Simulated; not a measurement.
Structure: a 6-atom cell of WTe₂ (P6_3/mmc) from a materials database, at its r2SCAN+rVV10 minimum. Space group P6_3/mmc (No. 194), hexagonal; a = 3.539 Å, c = 14.206 Å in the conventional setting, 25.68 Å³ an atom. Te is surrounded by 3 W at 2.72 Å; W is surrounded by 6 Te at 2.72 Å.

```xyz
6
Lattice="3.5392 0.0000 0.0000 -1.7696 3.0650 0.0000 0.0000 0.0000 14.2059" Properties=species:S:1:pos:R:3 pbc="T T T"
Te    0.0000    2.0434   12.4539
Te    1.7696    1.0217    1.7520
Te    1.7696    1.0217    5.3509
Te    0.0000    2.0434    8.8550
W     0.0000    2.0434    3.5515
W     1.7696    1.0217   10.6545
```

The questions ask for values computed with a plane-wave code on this geometry. Calculated for a static, non-magnetic cell.

(1) What gap does PBE give, and where are the band edges?

(2) Estimate the gap with PBE+SOC on 12×12×2.

(3) What does r2SCAN give for the gap (12×12×2 mesh)?

(4) How does the gap change from PBE to HSE06 (6×6×2)?

(5) How does the gap change from PBE to PBE0 (6×6×2)?

(6) How do the levels compare, in gap and in cost?

Answers

(1) With PBE the valence top lies at K and the conduction bottom at K–Γ (0.40 of the way from K), 0.87 eV higher; the smallest vertical gap, at K, is 0.98 eV.

(2) With PBE+SOC the valence top lies at K and the conduction bottom at K–Γ (0.42 of the way from K), 0.69 eV higher; the smallest vertical gap, at K, is 0.74 eV. The gap differs by -0.18 eV from PBE's.

(3) With r2SCAN the valence top lies at K and the conduction bottom at K–Γ (0.42 of the way from K), 0.98 eV higher; the smallest vertical gap, at K, is 1.07 eV. The gap differs by +0.11 eV from PBE's.

(4) The HSE06 gap is indirect, 1.25 eV (K to K–Γ (0.42 of the way from K)), below the direct gap of 1.37 eV at K. The gap differs by +0.38 eV from PBE's.

(5) The PBE0 gap is indirect, 1.86 eV (K to K–Γ (0.42 of the way from K)), below the direct gap of 1.99 eV at K. The gap differs by +0.99 eV from PBE's.

(6) r2SCAN covers 28 % of the step from PBE to HSE06, while HSE06 needs about 12 times r2SCAN's cost (on a coarser mesh). Spin-orbit coupling changes the least gap by -0.18 eV, while at Γ the distance between the top filled and the lowest empty level goes from 2.97 to 2.49 eV: it reshapes the band edges, and can invert them, so it can't be left out. Among these functionals the gap stays indirect.

Only the levels marked +SOC include spin-orbit coupling.

Where an edge lies off the special points, it is a point of the mesh or the k point where a search put PBE's edge or least direct gap, reused for the other functionals, whose own edges may lie a little apart.

The meshes of the hybrids are coarse, so their gaps aren't converged to the digits shown.

Set aside, since their points miss a band edge that the other levels read or their mesh is too coarse: LC-ωPBE.

Time and hardware: 10 timed runs behind this (inputs of 6 atoms) needed 3.9 s to 2.8 min of wall time each (median 42 s), on 4 threads of Arm Neoverse V2. Among them: PBE band structure, 6.9 s; r2SCAN single point, 8.1 s; r2SCAN+rVV10 relaxation, 48 s; HSE06 single point, 1.7 min; PBE0 single point, 1.8 min. Launch command: `dft run input.yaml --threads 4 --pin off --max-ram 5529MiB --backend cpu --events-out ev --progress --plain --runs-dir out`. Each time covers all that its run computed. The hosts were shared with other jobs. The program was a development build.
